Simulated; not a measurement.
AlN: how the free axis answers a strain

AlN, P6_3mc, a = 3.130 Å, c = 5.018 Å. The program: PBE, PAW, 420 eV, Γ-centred 12×12×6 mesh on 4 atoms, Gaussian smearing 0.02 eV; no spin polarisation. Series: biaxial strain in the a-b plane, c and atoms relaxed; x is the strain in per cent. y is the change of c in per cent of 5.018 Å.

```tsv
x (%)	y (%)
-4.5	?
-3.0	1.57
-1.5	0.81
0.0	0.00
1.5	-0.86
3.0	-1.80
4.5	-2.88
```

Problem. Fit y = c1 x + c2 x² to the other rows, say what c1 measures, and predict the missing y.

Solution. Least squares on the rows shown. y = −0.5653 x − 0.01543 x². With no stress along c, c1 = −2C13/C33 = -0.565. At x = -4.5 the fit asked for gives 2.23 %. The run gave 2.30 %, so the fit is 0.07 % too low, 1.4 % of the span of the series, against an rms of 0.02 % on the fitted rows. The row lies outside the fitted range. With a term in x³ added, a fit to the same known rows predicts 2.35 %, a smaller miss on the other side.

Cost: 7 runs of about 3.4 core-minutes in all, on Arm Neoverse V1 (shared hosts).